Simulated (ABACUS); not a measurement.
The system is KCoF3.

```xyz
5
Lattice="4.0710 0.0000 0.0000 0.0000 4.0710 0.0000 0.0000 0.0000 4.0710" Properties=species:S:1:pos:R:3 pbc="T T T"
Co    2.0355    2.0355    2.0355
K     0.0000    0.0000    0.0000
F     2.0355    2.0355    0.0000
F     2.0355    0.0000    2.0355
F     0.0000    2.0355    2.0355
```

| Quantity | Value |
| --- | --- |
| Program | ABACUS 3.10.1 |
| Task | single point |
| Functional | PBE |
| Potentials or basis | PseudoDojo NC SR 0.4.1 PBE standard |
| Cutoff | 1320 eV |
| Density cutoff | 5279 eV |
| Basis | plane waves |
| k mesh | 7 × 7 × 7 |
| Occupations | fermi-dirac, width 0.05 eV |
| Spin | collinear spin, ferromagnetic start |
| Starting moments | [2.0, 0.0, 0.0, 0.0, 0.0] μB |

On this cell: pressure 1.9 GPa; largest force zero by symmetry; net moment 3.00 μB per cell; band gap on the k mesh none (metal or under the smearing width).

The same run follows on a disturbed copy (atoms moved at random, drawn with an rms of 0.05 Å):

```xyz
5
Lattice="4.0710 0.0000 0.0000 0.0000 4.0710 0.0000 0.0000 0.0000 4.0710" Properties=species:S:1:pos:R:3 pbc="T T T"
Co    2.0693    2.0259    1.9794
K    -0.0755    0.0001   -0.0181
F     2.0457    2.0391    0.0483
F     2.0549   -0.0397    2.0312
F     0.0048    2.0768    2.0969
```

Problem. What changes?

Solution. The energy (extrapolated to zero smearing) moves by +13.8 meV/atom; pressure 2.6 GPa; largest force 0.964 eV/Å; net moment 3.00 μB per cell; band gap on the k mesh none (metal or under the smearing width).

Forces in eV/Å, atoms in the order of the input:
```
Co  -0.309 -0.154  0.900
K    0.170 -0.002  0.005
F   -0.025 -0.082 -0.825
F   -0.038  0.388  0.019
F    0.201 -0.150 -0.099
```

Stress tensor (GPa, compression positive):
```
2.15 0.00 0.10
0.00 2.25 0.04
0.10 0.04 3.35
```

Caveats: a cell with one magnetic atom can't hold antiferromagnetic order, which such compounds often take; semilocal functionals often make such compounds metallic where correlation or magnetic order opens a gap, which also shifts bond lengths.

Cost: of two timed runs behind this (PBE single point; inputs of 5 atoms), the shorter took 21 s of wall time and the longer 8.3 min, on 4 MPI ranks of AMD EPYC 9R45 (Zen 5). Launch command: `OMP_NUM_THREADS=1 mpirun -np 4 abacus > log`. The hosts were shared with other jobs, which can slow a run.
